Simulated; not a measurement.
ZrO2:

```
Zr O
1.0
     5.26000    0.00000    0.00000
     0.00000    5.06800    0.00000
     0.00000    0.00000    5.07700
Zr O
4 8
Direct
  0.53000 0.73300 0.25000
  0.47000 0.26700 0.75000
  0.03000 0.26700 0.25000
  0.97000 0.73300 0.75000
  0.72900 0.46300 0.50000
  0.27100 0.53700 0.00000
  0.22900 0.53700 0.50000
  0.77100 0.46300 0.00000
  0.86100 0.93200 0.39400
  0.13900 0.06800 0.89400
  0.36100 0.06800 0.39400
  0.63900 0.93200 0.89400
```

Measurements of this composition are mostly on another form, of space group No. 14.

Base run:

| Quantity | Value |
| --- | --- |
| Program | unnamed code |
| Functional | RPBE |
| Potentials or basis | built-in PAW |
| Cutoff | 420 eV |
| Density cutoff | 1680 eV |
| k mesh | 4 × 4 × 4 |
| Occupations | fermi-dirac, width 0.05 eV |
| Spin | no spin polarisation |

Its results: band gap on the k mesh 3.92 eV, indirect (least direct gap 4.05 eV); pressure 10.7 GPa; largest force 0.250 eV/Å.

Task: The run is repeated on the same cell with these changes: functional from RPBE to revPBE. What comes out?

Result: Band gap on the k mesh 3.91 eV, indirect (least direct gap 4.04 eV); pressure 9.5 GPa; largest force 0.245 eV/Å.

Caveats: the potentials were made for another functional, which shifts forces and pressure; the PAW data sets come from PBE, with cores solved anew for the run's functional, which leaves a small shift of forces and pressure.

Not every run made on this cell is shown here.

Wall-clock times with 12 atoms in the input: RPBE band structure, 38 s on 4 threads of Arm Neoverse V1; revPBE band structure, 43 s on 4 threads of Arm Neoverse V2. Launch command: `dft run input.yaml --threads 4 --pin off --max-ram 11264MiB --backend cpu --events-out ev --progress --plain --runs-dir out`. This isn't a like-for-like benchmark. The hosts were shared, so the times are rough. The program was a development build.
